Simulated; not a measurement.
## Bi2Pd: frozen-core PAW against all-electron methods

```
CELL_PARAMETERS angstrom
-1.68100 1.68100 6.49150
1.68100 -1.68100 6.49150
1.68100 1.68100 -6.49150
ATOMIC_POSITIONS crystal
Bi 0.36300 0.36300 0.00000
Bi 0.63700 0.63700 0.00000
Pd 0.00000 0.00000 0.00000
```

Atoms are numbered in the order listed.

Conventional cell: a = 3.362 Å, b = 3.362 Å, c = 12.983 Å, α = 90.00°, β = 90.00°, γ = 90.00°. Bi (atom 1) has 4 Pd at 2.97 Å and 4 Bi at 3.36 Å as nearest neighbours. Pd (atom 3) has 8 Bi at 2.97 Å and 4 Pd at 3.36 Å as nearest neighbours.

The cell is COD entry 9012857, as deposited and not checked against the literature; nothing was relaxed.

Spin polarisation is left out, and whether a magnetic state lies lower isn't shown here.

Spin–orbit coupling is left out, though it moves levels of the heavy atoms by tenths of an eV or more.

Methods: DFT, PBE, PAW with the program's default frozen-core files, scalar-relativistic; DFT, PBE, all-electron PAW with datasets made for the crystal, scalar-relativistic; DFT, PBE, all-electron LAPW, scalar-relativistic.

For PAW: a Γ-centred 15×15×15 k mesh, Fermi–Dirac smearing of 0.08 eV, cutoff 420 eV, no spin polarisation. The crystal-made all-electron datasets (AE datasets) take a cutoff of 260 eV at this cell. LAPW targets a basis error of 1 meV/atom. The runs share mesh, smearing and spin set-up. Plane-wave (PAW) pressures include the program's estimate of the Pulay term.

Stress and pressure are positive in compression.

Spin–orbit coupling is left out, which moves gradients at and beside heavy atoms by some per cent and at worst by a factor of two.

In a metal, gradients converge slowly with the k mesh: the values move by tens of per cent from one mesh to another, at times in sign, so only the comparison on one mesh counts.

Levels count from the Fermi level.

| quantity | PAW | AE datasets | LAPW |
| --- | --- | --- | --- |
| pressure (GPa) | 3.09 | 3.09 | 3.09 |
| stress xx (GPa) | 3.32 | 3.33 | 3.33 |
| stress zz (GPa) | 2.61 | 2.62 | 2.62 |
| force on Bi1, z (eV/Å) | -0.098 | -0.096 | -0.096 |
| highest filled level at Γ (eV) | -2.552 | -2.552 | -2.552 |
| lowest empty level at Γ (eV) | 1.678 | 1.677 | 1.677 |
| highest filled level at X (eV) | -0.986 | -0.985 | -0.985 |
| lowest empty level at X (eV) | 0.446 | 0.446 | 0.446 |
| field gradient Vzz at Bi1 (10²¹ V/m²) | 2.56 | 2.56 | – |
| field gradient Vzz at Pd3 (10²¹ V/m²) | -1.27 | -1.27 | – |

PAW's pressure differs from the LAPW value by about 0.01 GPa or less.

Time and hardware: 3 timed runs behind this (inputs of 3 atoms) took 78 s to 5.2 min of wall time each, on one thread of Intel Xeon Platinum 8259CL (Skylake/Cascade Lake). Launch command: `dft run input.yaml --threads 1 --pin off --max-ram 3072MiB --backend cpu --events-out ev --progress --plain --runs-dir out`. The hosts were shared with other jobs. The program was a development build.
